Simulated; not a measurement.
One structure, 3 elements: Rb2O, Rb2S, Rb2Te

Plane-wave DFT with scalar-relativistic PAW potentials, cutoff 420 eV, Γ-centred meshes chosen by cell and gap, Gaussian smearing with energies taken to zero width. Every cell was relaxed (cell and atoms) in a run of its own, within the symmetry of its start. Functional: PBEsol.

All members share space group Fm-3m and the same sites; only the element on one set of sites changes (O, S, Te). Members needn't be the stable form of their composition. Energies over the elements, where given, are against the elements' standard states in the same functional (H₂, N₂, O₂ and halogens uncorrected, Hg as a solid). The first member:

Space group Fm-3m (No. 225). a = 6.693 Å, b = 6.693 Å, c = 6.693 Å, α = 90.00°, β = 90.00°, γ = 90.00°
```tsv
atom	site	symmetry	x	y	z
Rb	8c	-43m	0.2500	0.7500	0.7500
O	4a	m-3m	0.0000	0.0000	0.0000
```

How do size, gap and binding change down the group?

| compound | V (Å³/atom) | a (Å) | gap on mesh (eV) | energy over elements (eV/atom) |
| --- | --- | --- | --- | --- |
| Rb2O | 24.98 | 6.693 | 1.48 | -0.966 |
| Rb2S | 37.65 | 7.673 | 2.00 | -1.032 |
| Rb2Te | 49.85 | 8.426 | 1.90 | -0.983 |

Over the series the volume grows at each step down the group; the gap has no steady trend; binding against the elements is strongest for S.

Spin-orbit coupling is left out, which matters for the bands of heavy elements.

Run times: 7 timed runs behind this needed 1.3 to 15 s of wall time each (median 4.8 s), on 1 to 8 threads (processor not recorded). Launch command of the longest: `dft run input.yaml --threads 1 --pin off --max-ram 1331MiB --backend cpu --events-out ev --progress --plain --runs-dir out`. The program was a development build.
